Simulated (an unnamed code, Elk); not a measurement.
# LiPt: computed DOS

Space group P-6m2 (No. 187). a = 2.746 Å, b = 2.746 Å, c = 4.170 Å, α = 90.00°, β = 90.00°, γ = 120.00°
```
atom  site  symmetry       x       y       z
  Li    1b      -6m2  0.0000  0.0000  0.5000
  Pt    1e      -6m2  0.6667  0.3333  0.0000
```

The runs use the primitive cell with vectors (2.746, 0.000, 0.000), (-1.373, 2.378, 0.000), (0.000, 0.000, 4.170) Å, to which the k mesh refers.

Structure from Materials Project entry mp-11807 (possibly hypothetical), not relaxed further.

Spin polarisation is left out, and whether a magnetic state lies lower isn't shown here.

No spin–orbit coupling, which matters for the heavy atoms here.

These are results of DFT, PBE, all-electron APW+lo, Dirac cores, scalar-relativistic bands (Elk 11.2.3 with local patches), not measurements.

The runs use a Γ-centred 12×12×7 k mesh, Fermi–Dirac smearing of 0.0272 eV, R·Kmax = 8 on the mean sphere radius, lmax = 10, no spin polarisation; the unnamed code's LAPW agrees with Elk's plain run of this crystal in finding no gap (where the two part, Elk's levels and gaps are left out).

States per eV and cell, averaged over 0.6 eV, from -8.4 to 5.9 eV, with energies (bin centres) from the Fermi level; empty bins are left out. The partial columns, the largest 4 alone, are parts inside the muffin-tin spheres by angular momentum, or the part between the spheres (interstitial), summed over atoms of an element.

```csv
E (eV),total,Pt d,interstitial,Pt s,Pt p
-8.2,0.09,0.01,0.04,0.03,0.00
-7.6,0.21,0.02,0.10,0.08,0.00
-7.1,0.24,0.03,0.12,0.08,0.01
-6.5,0.60,0.23,0.23,0.13,0.02
-5.9,1.13,0.59,0.36,0.15,0.02
-5.3,0.72,0.42,0.21,0.06,0.02
-4.8,2.13,1.45,0.60,0.02,0.03
-4.2,2.50,1.65,0.71,0.04,0.05
-3.6,2.36,1.54,0.63,0.09,0.06
-3.0,2.55,1.78,0.60,0.07,0.07
-2.4,2.37,1.76,0.46,0.05,0.07
-1.9,1.97,1.63,0.28,0.01,0.04
-1.3,1.29,1.06,0.17,0.01,0.04
-0.7,0.60,0.43,0.12,0.01,0.04
-0.1,0.57,0.39,0.13,0.01,0.03
0.5,0.68,0.37,0.22,0.01,0.05
1.0,0.73,0.30,0.32,0.01,0.06
1.6,0.73,0.25,0.35,0.02,0.07
2.2,0.69,0.20,0.35,0.02,0.07
2.8,0.50,0.13,0.25,0.02,0.05
3.3,0.45,0.12,0.23,0.02,0.05
3.9,0.61,0.15,0.30,0.04,0.06
4.5,0.34,0.07,0.18,0.03,0.03
5.1,0.14,0.02,0.08,0.01,0.01
5.7,0.30,0.06,0.14,0.07,0.02
```

(1) Which of the resolved shells contributes most within 0.3 eV of the Fermi level?

(2) Where is the centre of the filled Pt d states between -15 eV and the top of the filled states?

Answers

(1) Pt d, with 65 % of all states there; Pt p follows with 5 %.

(2) -3.21 eV from the Fermi level.

Wall times with 2 atoms in the input: unnamed code, 39 s on one thread of Intel Xeon 6975P-C (Granite Rapids). The hosts were shared, and the unnamed code was a development build.
